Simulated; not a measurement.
**How much do the gradients of CaH₈Cl₂O₄ depend on the method?**

Cell: a computed structure from the Materials Project (it need not be an observed phase), taken as it stands.

Space group P-1 (No. 2); a = 6.4271, b = 6.5156, c = 8.5920 Å, α = 92.39°, β = 97.86°, γ = 110.41°.

| site | Wyckoff | site symmetry | x | y | z |
| --- | --- | --- | --- | --- | --- |
| Ca | 2i | 1 | 0.9884 | 0.1230 | 0.2560 |
| H3 | 2i | 1 | 0.8114 | 0.6739 | 0.0770 |
| H5 | 2i | 1 | 0.6516 | 0.7934 | 0.0100 |
| H7 | 2i | 1 | 0.4415 | 0.0778 | 0.3229 |
| H9 | 2i | 1 | 0.2982 | 0.8995 | 0.1807 |
| H11 | 2i | 1 | 0.4068 | 0.5462 | 0.3412 |
| H13 | 2i | 1 | 0.2980 | 0.5375 | 0.1651 |
| H15 | 2i | 1 | 0.7570 | 0.4019 | 0.4040 |
| H17 | 2i | 1 | 0.7686 | 0.2230 | 0.5215 |
| Cl19 | 2i | 1 | 0.7042 | 0.2906 | 0.0453 |
| Cl21 | 2i | 1 | 0.7713 | 0.7424 | 0.4209 |
| O23 | 2i | 1 | 0.8131 | 0.8183 | 0.0458 |
| O25 | 2i | 1 | 0.2867 | 0.9772 | 0.2784 |
| O27 | 2i | 1 | 0.2695 | 0.4706 | 0.2651 |
| O29 | 2i | 1 | 0.7395 | 0.2447 | 0.4089 |

One atom of each set is listed.

First run. Level of theory: DFT, PBE, plane waves and PAW, scalar-relativistic, 420 eV cutoff, Γ-centred 4×4×3 k-points, Fermi–Dirac smearing 0.02 eV.

```csv
site,V_zz (10²¹ V/m²),η
Ca,2.20,0.45
H3,3.58,0.11
H5,3.24,0.12
H7,3.20,0.12
H11,3.71,0.11
H13,3.40,0.14
H15,3.25,0.11
H17,3.58,0.11
Cl19,2.95,0.41
Cl21,2.96,0.81
O23,-13.34,0.82
O25,-13.41,0.83
O27,-14.46,0.74
O29,-13.10,0.85
```

Second run. The same atoms and settings, except that the functional is r2SCAN and the cutoff is 500 eV.

Q: Given the first result, estimate the second.

A: 

```
site    V_zz     η  change of V_zz
  Ca    2.24  0.45           +0.04
  H3    3.49  0.12           -0.09
  H5    3.15  0.13           -0.09
  H7    3.11  0.13           -0.09
 H11    3.61  0.12           -0.10
 H13    3.31  0.14           -0.09
 H15    3.17  0.12           -0.08
 H17    3.50  0.11           -0.08
Cl19    2.72  0.38           -0.23
Cl21    2.58  0.77           -0.38
 O23  -13.77  0.82           -0.43
 O25  -13.82  0.82           -0.41
 O27  -14.73  0.75           -0.27
 O29  -13.55  0.85           -0.45
```

The largest change of V_zz is on O29, from -13.10 to -13.55. In per cent, |V_zz| changes by +2 on Ca, -3 to -2 on H, -13 to -8 on Cl, +2 to +3 on O (all sites that start above 0.5). The table leaves out 1 of the 15 sites, with |V_zz| up to 3.51; their tensors move by 0.09 at most along any direction. The statements above cover all sites.

The lattice is static: at room temperature water may turn and average the couplings of its hydrogen.
For the first run: The largest force is 0.4 eV/Å, so the atoms aren't at the calculated equilibrium and relaxing them would move these values.
For the second run: The largest force is 0.7 eV/Å, so the atoms aren't at the calculated equilibrium and relaxing them would move these values.

Run times: of two timed runs behind this (inputs of 30 atoms), the shorter needed 38 s of wall time and the longer 73 s, on one thread of Intel Xeon Platinum 8559C (Emerald Rapids). Launch command: `dft run input.yaml --threads 1 --pin off --max-ram 2560MiB --backend cpu --events-out ev --progress --plain --runs-dir out`. The hosts were shared, so the times are rough. The program was a development build.
